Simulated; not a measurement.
**BiPO4 — electrostatic potentials at the O nuclei**

Cell: a measured structure from the Crystallography Open Database (COD), its atoms then relaxed with PBE in this cell.

```cif
data_BiPO4
_symmetry_space_group_name_H-M 'P2_1/m'
_symmetry_Int_Tables_number 11
_cell_length_a 4.7090
_cell_length_b 7.0730
_cell_length_c 4.8710
_cell_angle_alpha 90.000
_cell_angle_beta 96.240
_cell_angle_gamma 90.000
loop_
_atom_site_label
_atom_site_type_symbol
_atom_site_symmetry_multiplicity
_atom_site_Wyckoff_symbol
_atom_site_fract_x
_atom_site_fract_y
_atom_site_fract_z
Bi Bi 2 e 0.1578 0.7500 0.1355
P P 2 e 0.3199 0.2500 0.3702
O5 O 2 e 0.2592 0.2500 0.6782
O7 O 2 e 0.3519 0.7500 0.6233
O9 O 4 f 0.1802 0.4210 0.2060
```

One atom of each set is listed.

Computed with an electronic-structure code: DFT, PBE, plane waves and PAW, scalar-relativistic, 420 eV cutoff, Γ-centred 5×3×4 k-points, Fermi–Dirac smearing 0.02 eV.

The potential at a nucleus is that of all electrons and the other nuclei. A higher potential binds the core electrons more strongly, so differences between sites of one element are the initial-state part of core-level shifts.

Task: Rank the O sites by the potential at the nucleus, lowest first, and give each against the lowest.
A. O5: 1 P at 1.56 Å, 1 Bi at 2.25 Å, angle 130°; also 1 Bi at 2.80 Å
B. O9: 1 P at 1.56 Å; also 2 Bi at 2.35–2.49 Å
C. O7: 1 P at 1.54 Å; also 2 Bi at 2.45–2.75 Å

Result: C (0.00 V), B (0.16 V), A (0.35 V).

At this cell the PBE pressure is 3 GPa, with principal stresses up to 5 GPa in size, so it isn't the equilibrium cell of PBE.

Run time: the run behind this (12 atoms in its input) took 42 s of wall time on one thread of Intel Xeon Platinum 8488C (Sapphire Rapids), with a peak memory of 0.62 GiB. The command was `dft run input.yaml --threads 1 --pin off --max-ram 2560MiB --backend cpu --events-out ev --progress --plain --runs-dir out`. The host was shared with other jobs. The program was a development build.
